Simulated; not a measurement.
**Structure search for Zr₂Zn₂N₃**

Computed with an electronic-structure code, DFT PBE, scalar-relativistic, plane waves, PAW. All cells share a 420 eV cutoff and Γ-centred k meshes spaced at most about 0.3 Å⁻¹ (about 0.25 or finer for metals, 2π included). No spin polarisation.

Formation energies are uncorrected and refer to the elements' standard structures at the same level (N₂ as a molecule).

Temperature and zero-point effects are left out. The comparison covers the computed candidates alone. A magnetic state wasn't ruled out in cells without spin, among them P-3m1, I4/mmm, P4mm, R-3m.

Invented guesses and database cells were relaxed alike, and ends that match in structure were merged. ΔE counts from the first row. Coordination counts N atoms around Zn and Zr (those within 1.25 times the shortest such distance or 1.15 times the sum of covalent radii; a plus sign parts nearer from farther groups; the shortest distance is added where it is long for a bond). The ends were matched against large subsets of the Crystallography Open Database and the Materials Project, so a missing match doesn't prove that a structure is unreported.

| # | reached from | type and space group | atoms | Å³/atom | coordination | ΔE (meV/atom) | gap on mesh (eV) | in databases |
| --- | --- | --- | --- | --- | --- | --- | --- | --- |
| 1 | a Materials Project cell | P-3m1 (No. 164) | 7 | 12.9 | Zr 6, Zn 3 from 2.4 Å | 0 | 0.00 | Materials Project |
| 2 | random cell | I4/mmm (No. 139) | 7 | 13.2 | Zr 5, Zn 4 | 158 | 0.00 | no match |
| 3 | random cell | P4mm (No. 99) | 7 | 16.4 | Zr 6, Zn 4+4 from 3.1 Å | 429 | 0.00 | no match |
| 4 | random cell | R-3m (No. 166) | 7 | 12.3 | Zr 6, Zn 3 | 786 | 0.00 | no match |

The lowest: Space group P-3m1 (No. 164), trigonal, a = 3.198 Å, c = 10.224 Å. Zr has 6 N at 2.21–2.30 Å, 1 Zn at 2.77 Å and 9 Zr at 3.20–3.31 Å; Zn is surrounded by 3 N at 2.42 Å, 3 Zn at 2.67 Å and 1 Zr at 2.77 Å; N on a site of symmetry 3m has 3 Zr at 2.21 Å and 3 Zn at 2.42 Å; N on a site of symmetry -3m is surrounded by 6 Zr at 2.30 Å. Its energy over the elements is −0.81 eV/atom. Whether it is stable depends on the other phases of the system, which aren't compared here. Materials Project cells can be hypothetical, and an observed structure of this formula, if there is one, may be missing.

Space group P-3m1 (No. 164). a = 3.198 Å, b = 3.198 Å, c = 10.224 Å, α = 90.00°, β = 90.00°, γ = 120.00°
| atom | site | symmetry | x | y | z |
| --- | --- | --- | --- | --- | --- |
| Zr | 2d | 3m. | 0.6667 | 0.3333 | 0.8655 |
| Zn | 2d | 3m. | 0.3333 | 0.6667 | 0.4057 |
| N | 2d | 3m. | 0.3333 | 0.6667 | 0.7466 |
| N | 1a | -3m. | 0.0000 | 0.0000 | 0.0000 |

The second: Space group I4/mmm (No. 139), tetragonal, a = 4.484 Å, c = 9.177 Å. Zr has 5 N at 2.14–2.25 Å, 4 Zn at 3.10 Å and 4 Zr at 3.19 Å; Zn is surrounded by 4 N at 2.24–2.29 Å and 4 Zr at 3.10 Å; N on a site of symmetry -4m2 has 4 Zr at 2.25 Å and 2 Zn at 2.29 Å; N on a site of symmetry 4/mmm has 2 Zr at 2.14 Å and 4 Zn at 2.24 Å. Counting N atoms around Zn and Zr, the first has Zr 6, Zn 3 from 2.4 Å and the second has Zr 5, Zn 4. Cells relaxed within their symmetry can be saddle points.

```yaml
crystal:
  lattice:
    - [-2.24216, 2.24216, 4.58852]
    - [2.24216, -2.24216, 4.58852]
    - [2.24216, 2.24216, -4.58852]
  atoms:
    - { symbol: Zr, position: [0.23358, 0.23358, 0.00000] }
    - { symbol: Zr, position: [0.76642, 0.76642, 0.00000] }
    - { symbol: Zn, position: [0.50000, 0.00000, 0.50000] }
    - { symbol: Zn, position: [0.00000, 0.50000, 0.50000] }
    - { symbol: N, position: [0.25000, 0.75000, 0.50000] }
    - { symbol: N, position: [0.75000, 0.25000, 0.50000] }
    - { symbol: N, position: [0.00000, 0.00000, 0.00000] }
```

Some types were kept out of the candidates beforehand, so the set may lack a known form.
